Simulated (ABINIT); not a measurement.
Runs of ABINIT 10.8.3 (patched build) on CuO. The typed cell holds 4 atoms: a = 2.880 Å, b = 2.880 Å, c = 5.176 Å, α = 89.81°, β = 89.81°, γ = 89.22°. The cell comes from a database or a generator and needn't be the stable form of this composition.

| task | potentials or basis | k mesh | cutoff (eV) | fine-grid cutoff | gap on the mesh (eV) | pressure (GPa) | largest force (eV/Å) |
| --- | --- | --- | --- | --- | --- | --- | --- |
| single point | PseudoDojo NC SR PBEsol v0.4 stringent | 7 × 7 × 4 | 1415 | - | none | -2.2 | 0.01 |
| band structure | JTH PAW PBE v2.0 | 8 × 8 × 4 | 707 | 1306.15 eV | none | -1.8 | 0.01 |
| single point | PseudoDojo NC SR PBEsol v0.4.1 standard | 7 × 7 × 4 | 1252 | - | none | (a) | 0.01 |
| single point | JTH PAW PBE v2.0 | 7 × 7 × 4 | 707 | 1306.15 eV | none | -1.8 | 0.01 |

Alike in all rows: level PBEsol; no spin polarisation; cell as given; smearing fermi-dirac 0.05 eV.

Problem. Estimate the missing entries.

Solution. (a) -2.3.

Caveats: the run has no spin polarisation; semilocal functionals often make such compounds metallic where correlation or magnetic order opens a gap, which also shifts bond lengths; the PAW data sets were made with another functional, which shifts forces and pressure a little (some runs).

A gap of «none» marks a metal or a gap under the smearing width.

Wall time of the runs with 4 atoms in the input: PBEsol single point (3 runs), 3 to 8.5 min each on one thread of Intel Xeon 6975P-C (Granite Rapids); PBEsol band structure, 36 min on one thread of Arm Neoverse V2. Launch command: `abinit run.abi > log 2>&1`. Each time covers all that its run computed. The hosts were shared with other jobs, which can slow a run.
